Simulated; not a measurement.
## Density of states of LaCuSi

```cif
data_structure
_symmetry_space_group_name_H-M 'P6_3/mmc'
_symmetry_Int_Tables_number 194
_cell_length_a 4.2650
_cell_length_b 4.2650
_cell_length_c 8.1540
_cell_angle_alpha 90.000
_cell_angle_beta 90.000
_cell_angle_gamma 120.000
_cell_volume 128.45
loop_
_atom_site_label
_atom_site_type_symbol
_atom_site_symmetry_multiplicity
_atom_site_Wyckoff_symbol
_atom_site_fract_x
_atom_site_fract_y
_atom_site_fract_z
_atom_site_occupancy
La1 La 2 a 0.00000 0.00000 0.00000 1
Si1 Si 2 d 0.33333 0.66667 0.75000 1
Cu1 Cu 2 c 0.33333 0.66667 0.25000 1
```

The runs use the primitive cell with vectors (4.265, 0.000, 0.000), (-2.133, 3.694, 0.000), (0.000, 0.000, 8.154) Å, to which the k mesh refers.

The cell is COD entry 1542213, as deposited and not checked against the literature; nothing was relaxed.

No spin–orbit coupling, which matters for the heavy atoms here.

These are results of an electronic-structure code, DFT, PBE, all-electron LAPW, scalar-relativistic, not measurements.

The runs use a Γ-centred 8×8×4 k mesh, Fermi–Dirac smearing of 0.05 eV, basis error target 1 meV/atom, no spin polarisation.

States per eV and cell, averaged over 0.4 eV, from -8.6 to 1.6 eV, with energies (bin centres) from the Fermi level; empty bins are left out. The partial columns, the largest 4 alone, are projections on Löwdin-orthogonalised atomic shells (those that the program's projection atoms carry: the occupied ones and, for some elements, an empty d or f shell; other empty shells have no column), summed over atoms of an element. Weights on diffuse s and p shells depend on that basis and aren't pure angular character.

```tsv
E (eV)	total	Cu 3d	La 5d	Si 3p	Si 3s
-8.5	0.18	0.00	0.00	0.00	0.07
-8.1	0.64	0.01	0.01	0.01	0.27
-7.7	1.54	0.06	0.11	0.02	0.75
-7.3	5.42	0.33	0.95	0.05	3.09
-6.9	2.22	0.17	0.28	0.02	1.47
-4.9	0.02	0.00	0.00	0.01	0.00
-4.5	1.33	0.15	0.27	0.50	0.04
-4.1	4.32	1.15	0.65	1.44	0.11
-3.7	6.11	3.86	0.43	1.25	0.05
-3.3	19.45	16.60	0.77	1.54	0.02
-2.9	22.38	20.26	0.84	0.39	0.14
-2.5	3.63	2.18	0.42	0.44	0.20
-2.1	2.22	0.77	0.41	0.60	0.11
-1.7	3.63	0.64	0.87	1.58	0.08
-1.3	4.60	0.69	1.10	2.13	0.10
-0.9	4.09	0.55	1.21	1.87	0.05
-0.5	7.15	0.78	1.92	3.67	0.04
-0.1	1.17	0.13	0.45	0.44	0.00
0.3	5.75	0.26	4.02	0.52	0.01
0.7	2.93	0.15	1.87	0.27	0.01
1.1	1.12	0.05	0.63	0.06	0.01
1.5	3.07	0.11	1.06	0.23	0.03
```

(1) Which of the resolved shells contributes most within 0.3 eV of the Fermi level?

(2) Where is the centre of the filled Cu 3d states between -14 eV and the top of the filled states?

Answers

(1) La 5d, with 57 % of all states there; Si 3p follows with 21 %.

(2) -3.07 eV from the Fermi level.

The run behind this (6 atoms in its input) took 2.7 min on 2 threads (processor not recorded). The program was a development build.
